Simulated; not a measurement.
All numbers below come from DFT PBE, scalar-relativistic, plane waves, PAW. All cells share a 420 eV cutoff and Γ-centred k meshes spaced at most about 0.3 Å⁻¹ (about 0.25 or finer for metals, 2π included). Spin is collinear.

Temperature and zero-point effects are left out.

Question: Order these relaxed structures of Mn₃Al by energy, lowest first, with the energy over the lowest of them.
A.
(parallel moments up to 1.0 μB)
```cif
data_structure
_symmetry_space_group_name_H-M 'Fm-3m'
_symmetry_Int_Tables_number 225
_cell_length_a 5.7106
_cell_length_b 5.7106
_cell_length_c 5.7106
_cell_angle_alpha 90.000
_cell_angle_beta 90.000
_cell_angle_gamma 90.000
_cell_volume 186.22
loop_
_atom_site_label
_atom_site_type_symbol
_atom_site_symmetry_multiplicity
_atom_site_Wyckoff_symbol
_atom_site_fract_x
_atom_site_fract_y
_atom_site_fract_z
_atom_site_occupancy
Al1 Al 4 b 0.50000 0.00000 0.00000 1
Mn1 Mn 8 c 0.25000 0.25000 0.75000 1
Mn2 Mn 4 a 0.00000 0.00000 0.00000 1
```

B.
(opposed, unequal moments (Mn +3.2, Mn -1.0 μB))
```cif
data_structure
_symmetry_space_group_name_H-M 'P6/mmm'
_symmetry_Int_Tables_number 191
_cell_length_a 4.2836
_cell_length_b 4.2836
_cell_length_c 4.6767
_cell_angle_alpha 90.000
_cell_angle_beta 90.000
_cell_angle_gamma 120.000
_cell_volume 74.32
loop_
_atom_site_label
_atom_site_type_symbol
_atom_site_symmetry_multiplicity
_atom_site_Wyckoff_symbol
_atom_site_fract_x
_atom_site_fract_y
_atom_site_fract_z
_atom_site_occupancy
Al1 Al 1 b 0.00000 0.00000 0.50000 1
Mn1 Mn 2 c 0.33333 0.66667 0.00000 1
Mn2 Mn 1 a 0.00000 0.00000 0.00000 1
```

C.
(parallel moments up to 3.6 μB)
```cif
data_structure
_symmetry_space_group_name_H-M 'P4mm'
_symmetry_Int_Tables_number 99
_cell_length_a 3.1183
_cell_length_b 3.1183
_cell_length_c 6.7202
_cell_angle_alpha 90.000
_cell_angle_beta 90.000
_cell_angle_gamma 90.000
_cell_volume 65.35
loop_
_atom_site_label
_atom_site_type_symbol
_atom_site_symmetry_multiplicity
_atom_site_Wyckoff_symbol
_atom_site_fract_x
_atom_site_fract_y
_atom_site_fract_z
_atom_site_occupancy
Mn1 Mn 2 c 0.50000 0.00000 0.69329 1
Al1 Al 1 b 0.50000 0.50000 0.38080 1
Mn2 Mn 1 b 0.50000 0.50000 0.99558 1
```

Answer: A (0 meV/atom), C (716 meV/atom), B (842 meV/atom). Forms: A BiF3 (D0_3) type, Fm-3m; C P4mm; B P6/mmm. Counting all near atoms (those within 1.25 times the shortest distance at each site; a plus sign parts nearer from farther groups; a slash parts the counts of unlike sites): A has Mn 8+6, Al 8+6; C has Mn 4+4/5+4, Al 5+4; B has Mn 6/8, Al 2. Origin: A, reached from a Materials Project cell; B and C, invented.

The magnetic state reached may not be the lowest. Cells relaxed within their symmetry can be saddle points. Some structure types and database cells were kept out of the candidates from the start, so a known form may be missing.
